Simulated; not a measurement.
# LuSe, relaxed

Aim: in LuSe, a crystal from a database, its volume scaled a little, relax cell and atoms, then read levels, charges and fields where it ends.

Program: an electronic-structure code. Level of theory: DFT, PBE, no spin polarisation, plane waves, PAW. These are calculated values, not measurements.

## 1. Geometry

The structure is cubic, space group Fm-3m (No. 225). Conventional cell: a = 5.658 Å, b = 5.658 Å, c = 5.658 Å, α = 90.00°, β = 90.00°, γ = 90.00°. Around Se (site symmetry m-3m) lie 6 Lu at 2.83 Å. Lu (site symmetry m-3m) has 6 Se at 2.83 Å as nearest neighbours.

As a file:

```
CELL_PARAMETERS angstrom
0.00000 2.82890 2.82890
2.82890 0.00000 2.82890
2.82890 2.82890 0.00000
ATOMIC_POSITIONS crystal
Se 0.50000 0.50000 0.50000
Lu 0.00000 0.00000 0.00000
```

The first density is read from a saved solution for the starting cell.

## 2. The walk to rest

input.yaml reads:

```yaml
crystal:
  lattice:
    - [0.0, 2.828899, 2.828899]
    - [2.828899, 0.0, 2.828899]
    - [2.828899, 2.828899, 0.0]
  atoms:
    - { symbol: Se, position: [0.5, 0.5, 0.5] }
    - { symbol: Lu, position: [0.0, 0.0, 0.0] }
  symmetry: { tolerance: 0.0003 }
kpoints:
  mp_grid: { grid: [10, 10, 10], shift: [0, 0, 0] }
magnetization:
  spin_polarized: false
scf:
  occupations: { method: fermi_dirac }
  lower_state_search: "off"
hamiltonian:
  pseudopotentials: { kind: paw }
  xc: pbe
basis:
  ecutwfc: 420
  fft_grid_basis: typed
relax:
  max_steps: 60
  cell: { p_target: 0.0 }
output:
  forces: true
  stress: true
  eigenvalues: true
  bader: true
  populations: true
  elf: true
  write_potential: true
  volumetric_format: npy
  dos:
    e_range: [-12, 8]
    de: 0.05
    projected: { site_lists: { Lu: [Lu], Se: [Se] } }
checkpoint:
  read: saved_state
```

Run with:

```console
> dft run input.yaml --threads 2 --pin off --max-ram 3584MiB --backend cpu --events-out ev --progress --plain --runs-dir out
```

**Question.** What will these runs give? Wanted: moves; energy gained; largest move; cell; volume; pressure at the end; character; Bader charges.

**Answer**, as computed:

```
                                                 quantity                                                                      value
                                                    moves                                                                          1
                                            energy gained                                                               0.5 meV/atom
                                             largest move                                                                     0.00 Å
                     space group (0.01 Å), before / after                                                              Fm-3m / Fm-3m
                                                     cell  a = 3.989 Å, b = 3.989 Å, c = 3.989 Å, α = 60.00°, β = 60.00°, γ = 60.00°
                                                   volume                                                     22.44 Å³/atom (-0.9 %)
                                      pressure at the end                                                                  -0.01 GPa
           formation energy (elements from separate runs)                                                              -1.52 eV/atom
                                                character                                                                      metal
density of states, mean within 0.25 eV of the Fermi level                                                          1 per eV per cell
                                            Bader charges                                                       Se -1.57, Lu +1.57 e
```

The volume shrank by 0.9 %, and the atoms end where they began within the cell. The run held to 48 symmetry operations, so a lower structure without them is not ruled out. The cell is metallic; within 0.25 eV of the Fermi level the density of states averages 1 per eV per cell, mostly Lu d (78 %). Against the elements' reference phases (Se trigonal (grey) selenium, Lu hcp; separate runs with the same functional) the formation energy is -1.52 eV per atom, so it is bound against them, though other compounds may compete. Lu loses most charge (+1.57 e on average) and Se gains most (-1.57 e).

Limits of this run: an odd count of electrons without spin polarisation forces a partly filled band.

Run time: the run behind this (2 atoms in its input) took 27 s on 2 threads of Arm Neoverse N1. The host was shared, and the program was a development build.
